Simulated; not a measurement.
SrGa4:

```
CELL_PARAMETERS angstrom
-2.22000 2.22000 5.37500
2.22000 -2.22000 5.37500
2.22000 2.22000 -5.37500
ATOMIC_POSITIONS crystal
Sr 0.00000 0.00000 0.00000
Ga 0.25000 0.75000 0.50000
Ga 0.75000 0.25000 0.50000
Ga 0.62000 0.62000 0.00000
Ga 0.38000 0.38000 0.00000
```

```yaml
Program: an electronic-structure code
Task: single point
Functional: PBE
Potentials_or_basis: built-in PAW
Cutoff: "420 eV (not typed: the program's choice for these potentials)"
k_mesh: 9 × 9 × 9
Occupations: fermi-dirac, width 0.05 eV
Spin: no spin polarisation
```

On this cell: pressure 1.7 GPa; largest force 0.330 eV/Å; band gap on the k mesh none (metal or under the smearing width).

The same run follows on a disturbed copy (atoms moved at random, drawn with an rms of 0.05 Å):

```
Sr Ga
1.0
    -2.22000    2.22000    5.37500
     2.22000   -2.22000    5.37500
     2.22000    2.22000   -5.37500
Sr Ga
1 4
Direct
  0.00941 0.99655 0.00140
  0.25285 0.74396 0.49752
  0.75219 0.24879 0.50370
  0.62311 0.61585 0.00640
  0.38165 0.37466 0.99936
```

Problem. What does the disturbed cell give?

Solution. The energy (extrapolated to zero smearing) moves by -0.4 meV/atom; pressure 1.6 GPa; largest force 0.287 eV/Å; band gap on the k mesh none (metal or under the smearing width).

Forces in eV/Å, atoms in the order of the input:
```
Sr   0.043 -0.030 -0.090
Ga   0.041  0.062 -0.052
Ga  -0.028 -0.009 -0.006
Ga  -0.005 -0.043 -0.133
Ga  -0.052  0.021  0.282
```

Stress tensor (GPa, compression positive):
```
 1.97  0.00 -0.14
 0.00  1.85  0.03
-0.14  0.03  0.99
```

Run times: of two timed runs behind this (PBE single point; inputs of 5 atoms), the shorter took 7.9 s of wall time and the longer 61 s, on 2 threads of Arm Neoverse V2. Launch command: `dft run input.yaml --threads 2 --pin off --max-ram 5120MiB --backend cpu --events-out ev --progress --plain --runs-dir out`. The hosts were shared, so the times are rough. The program was a development build.
